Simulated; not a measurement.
Here is a calculation.

The input input.yaml:

```yaml
crystal:
  lattice:
    - [2.97, 0.0, 0.0]
    - [-1.485, 2.5720954492, 0.0]
    - [0.0, 0.0, 3.07]
  atoms:
    - { symbol: Cr, position: [0.0, 0.0, 0.0], spin: 3.0 }
    - { symbol: B, position: [0.6666666667, 0.3333333333, 0.5] }
    - { symbol: B, position: [0.3333333333, 0.6666666667, 0.5] }
kpoints:
  mp_grid: { grid: [10, 10, 9] }
scf:
  occupations: { method: fermi_dirac, width: 0.05 }
hamiltonian:
  xc: pbesol
  pseudopotentials: { kind: all_electron, lapw: { basis_error: 0.002 } }
  hubbard:
    sites: [{ species: Cr, l: d, u_eff: 2 }]
    double_counting: fll
    projectors: ortho-atomic
magnetization:
  spin_polarized: true
output:
  forces: true
  stress: true
  eigenvalues: true
  dos: { projected: false, de: 0.2, e_range: [-20, 10] }
  hubbard: {}
```

Potentials or basis: all-electron LAPW, scalar-relativistic.

Command:

```sh
$ dft run input.yaml --threads 4 --pin off --max-ram 12288MiB --backend cpu --events-out ev --progress --plain --runs-dir out
```

(1) Predict the band gap on the k mesh.

(2) What does it give for the site moments?

## Answers

(1) none (metal or under the smearing width).

(2) Cr +2.27; B -0.07 μB.

Caveat: the magnetic state may not be the lowest; a cell with one magnetic atom can't hold antiferromagnetic order, which such compounds often take; the U is typed as a test and isn't derived for this compound.

Timing: the run behind this (3 atoms in its input) took 70 s of wall time on 4 threads of AMD EPYC 7R43 (Zen 3), with a peak memory of 0.9 GiB. The host was shared with other jobs. The program was a development build.
